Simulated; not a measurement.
A plane-wave DFT run (scalar-relativistic PAW potentials unless the input names others): input and command.

```yaml
crystal:
  lattice:
    - [5.019340674, 0.0, 0.0]
    - [0.0, 6.273545983, 0.0]
    - [0.0, 0.0, 4.0412220695]
  atoms:
    - { symbol: Cd, position: [0.5, 0.5, 0.5] }
    - { symbol: Cd, position: [0.0, 0.0, 0.0] }
    - { symbol: S, position: [0.3301838551, 0.904524038, 0.5] }
    - { symbol: S, position: [0.6698161449, 0.095475962, 0.5] }
    - { symbol: S, position: [0.1698161449, 0.404524038, 0.0] }
    - { symbol: S, position: [0.8301838551, 0.595475962, 0.0] }
basis:
  ecutwfc: "80 eV"
kpoints:
  mp_grid: { grid: [8, 6, 10] }
hamiltonian:
  xc: pbesol
scf:
  occupations: { method: gaussian, width: 0.02 }
  max_iter: 100
output:
  forces: true
  eigenvalues: true
  stress: true
```

```bash
dft run input.yaml --threads 1 --pin off --max-ram 2560MiB --backend cpu --events-out ev --progress --plain --runs-dir out
```

Abridged log:
```
Pseudopotentials: kind: paw
Pseudopotential: Cd, paw, valence charge 20, recommended cutoff 420 eV (normal)
Pseudopotential: S, paw, valence charge 6, recommended cutoff 420 eV (normal)
Functional definition: PBEsol
Crystal: 6 atoms, lattice volume = 127.254 Å³
Basis set: ecut = 80 eV, 215 PW (Γ), exchange–correlation on 30×40×24 points (8 copies of the dense FFT grid, shifted against one another)
Bands: 39, of which v1, the nominal top of the filled ones, is band 32 counted from 1 (31 counted from 0)
Symmetry: 8 space group operations
Space group: Pnnm (ITA 58), of the structure as read, at distance tolerance 5.0e-5 Å
k-points: 120 of 480
Initial density: superposition of atomic densities (neutral atoms: chi_scale 0, normalization atom), corrected by the library's trained network
Initial wavefunctions: pseudopotential atomic-orbital guess
Functional: x = pbesol(κ = 0.804, μ = 0.12345679), c = pbesol(β = 0.046)
SCF iter   1: F=—  HF=-19321.122927 eV  |F-HF|=—  |Δ(HF+E_count)|=         —  Δρ=1.03e0  dr2=1.38e3  ethr=1.77e-3  ⟨swp⟩=7.9  Hψ=19655  notcnv=0  defer=1
SCF iter   2: F=—  HF=-18558.474894 eV  |F-HF|=—  |Δ(HF+E_count)|=    7.63e2  Δρ=1.34e-1  dr2=1.86e1  ethr=1.77e-3  ⟨swp⟩=4.4  Hψ=22142  notcnv=0  defer=308
SCF iter   3: F=—  HF=-18553.763864 eV  |F-HF|=—  |Δ(HF+E_count)|=    4.71e0  Δρ=1.86e-2  dr2=6.04e-1  ethr=1.77e-3  ⟨swp⟩=2.8  Hψ=9972  notcnv=0  defer=302
SCF iter   4: F=—  HF=-18553.622545 eV  |F-HF|=—  |Δ(HF+E_count)|=   1.41e-1  Δρ=6.44e-3  dr2=9.05e-2  ethr=9.44e-4  ⟨swp⟩=2.9  Hψ=8290  notcnv=0  defer=301
SCF iter   5: F=—  HF=-18553.581092 eV  |F-HF|=—  |Δ(HF+E_count)|=   4.15e-2  Δρ=2.00e-3  dr2=1.26e-2  ethr=1.41e-4  ⟨swp⟩=2.7  Hψ=7050  notcnv=0  defer=301
SCF iter   6: F=—  HF=-18553.573821 eV  |F-HF|=—  |Δ(HF+E_count)|=   7.27e-3  Δρ=4.32e-4  dr2=3.60e-4  ethr=1.97e-5  ⟨swp⟩=2.0  Hψ=6345  notcnv=0  defer=301
SCF iter   7: F=—  HF=-18553.573628 eV  |F-HF|=—  |Δ(HF+E_count)|=   1.93e-4  Δρ=1.21e-4  dr2=3.52e-5  ethr=5.62e-7  ⟨swp⟩=2.0  Hψ=7000  notcnv=0  defer=301
SCF iter   8: F=—  HF=-18553.394659 eV  |F-HF|=—  |Δ(HF+E_count)|=   1.79e-1  Δρ=6.45e-5  dr2=3.83e-6  ethr=5.50e-8  ⟨swp⟩=2.0  Hψ=7966  notcnv=0  defer=301
SCF iter   9: F=—  HF=-18553.394658 eV  |F-HF|=—  |Δ(HF+E_count)|=   1.07e-6  Δρ=2.27e-5  dr2=4.16e-7  ethr=5.98e-9  ⟨swp⟩=2.0  Hψ=5210  notcnv=0  defer=301
SCF iter  10: F=-18553.394657 eV  HF=-18553.394657 eV  |F-HF|=6.91e-11  |Δ(HF+E_count)|=   9.12e-8  Δρ=9.29e-7  dr2=1.01e-9  ethr=1.56e-10  ⟨swp⟩=10.8  Hψ=18208  notcnv=0
SCF 1 converged in 10 iterations: F = -18553.394657 eV  dr2 = 1.01e-9
SCF converged after 10 iterations
Free energy (F): -18553.394657 eV
Harris-Foulkes:  -18553.394657 eV  (|F-HF|=6.91e-11)
Internal energy: -18553.394161 eV  (E = F + TS)
E sigma→0 (E₀):  -18553.394409 eV
Entropy (-TS):   -0.000496 eV (-0.083 meV/atom)
Fermi energy:    11.867651 eV
--- Forces (eV/Å), atoms counted from 1 ---
  atom   1  Cd     0.00000000     0.00000000     0.00000000
  atom   2  Cd     0.00000000     0.00000000     0.00000000
  atom   3  S      1.17495333     0.57997441     0.00000000
  atom   4  S     -1.17495333    -0.57997441     0.00000000
  atom   5  S     -1.17495333     0.57997441     0.00000000
  atom   6  S      1.17495333    -0.57997441     0.00000000
--- Stress (GPa, compression-positive) ---
      -43.852560       0.000000       0.000000
        0.000000     -48.353457       0.000000
        0.000000       0.000000     -41.858868
  P = ⅓ Tr σ = -44.6883 GPa (-446.883 kbar)
```

Q: Find the fault.

A: The fault is a cutoff far too low (basis.ecutwfc: 420 → "80 eV", the first being the value of the sound run). Setting it back cures it. The log, from which this was withheld above, says: «Warning: basis.ecutwfc = 80 eV is below the records' recommended 420 eV, and the density's cutoff is lower with it unless basis.ecutrho_ratio is high enough to keep the records' density cutoff: compare with a run at a higher cutoff» The run converged all the same, with an energy at zero smearing 226.1 eV/atom above the reference's, pressure -44.69 GPa, largest force 1.310 eV/Å, no gap on the mesh, so convergence alone doesn't show that an input is right. A reference run on usual settings, whose relaxation ended at this geometry, converged, and the end of its own relaxation has pressure -0.02 GPa, largest force 0.010 eV/Å, gap on the mesh 0.63 eV.

The run took 3.6 s on 1 thread of Intel(R) Xeon(R) 6975P-C (Granite Rapids), with other jobs on the host, peak memory 0.37 GiB.